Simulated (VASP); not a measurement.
The system is Zn15CuO16 (a cell with a defect).

```
Cu Zn O
1.0
     6.49880    0.00000    0.00000
    -3.24940    5.62813    0.00000
     0.00000    0.00000   10.40760
Cu Zn O
1 15 16
Direct
  0.16667 0.33333 0.00000
  0.16667 0.33333 0.50000
  0.16667 0.83333 0.00000
  0.16667 0.83333 0.50000
  0.66667 0.33333 0.00000
  0.66667 0.33333 0.50000
  0.66667 0.83333 0.00000
  0.66667 0.83333 0.50000
  0.33333 0.16667 0.25000
  0.33333 0.16667 0.75000
  0.33333 0.66667 0.25000
  0.33333 0.66667 0.75000
  0.83333 0.16667 0.25000
  0.83333 0.16667 0.75000
  0.83333 0.66667 0.25000
  0.83333 0.66667 0.75000
  0.16667 0.33333 0.19105
  0.16667 0.33333 0.69105
  0.16667 0.83333 0.19105
  0.16667 0.83333 0.69105
  0.66667 0.33333 0.19105
  0.66667 0.33333 0.69105
  0.66667 0.83333 0.19105
  0.66667 0.83333 0.69105
  0.33333 0.16667 0.44105
  0.33333 0.16667 0.94105
  0.33333 0.66667 0.44105
  0.33333 0.66667 0.94105
  0.83333 0.16667 0.44105
  0.83333 0.16667 0.94105
  0.83333 0.66667 0.44105
  0.83333 0.66667 0.94105
```

Base run:

```yaml
Program: VASP 6.6.1
Functional: PBEsol
Potentials_or_basis: VASP PAW PBE potentials, release 64 (Cu, Zn, O)
Cutoff: 450 eV
k_mesh: 3 × 3 × 2
Occupations: gaussian, width 0.03 eV
Spin: collinear spin, ferromagnetic start
Hubbard_terms: Cu d U = 5 eV
```

Its results: band gap on the k mesh 0.65 eV, direct; largest force 0.551 eV/Å.

Problem. The run is repeated on the same cell with these changes: spin from collinear spin, ferromagnetic start to no spin polarisation; further incar settings from LREAL = Auto; ALGO = All; EDIFF = 1e-05; NBANDS = 170; ISYM = 0 to LREAL = Auto; ALGO = Normal; EDIFF = 1e-05; NBANDS = 166. What comes out?

Solution. Band gap on the k mesh none (metal or under the smearing width); largest force 0.340 eV/Å.

Caveats: some runs use coarse meshes; the PAW data sets were made with another functional, which shifts forces and pressure a little; an odd number of electrons without spin polarisation forces a metal (some runs); a magnetic or distorted state may lie lower (some runs); U without spin polarisation on a metal has little footing (some runs).

A k mesh can miss the band edges.

Of two timed runs behind this (PBEsol+U single point; inputs of 32 atoms), the shorter took 3.2 min of wall time and the longer 14 min, on 4 MPI ranks of Intel Xeon Platinum 8488C (Sapphire Rapids). Launch command: `mpirun -np 4 vasp_std > vasp.out`. The hosts were shared, so the times are rough.
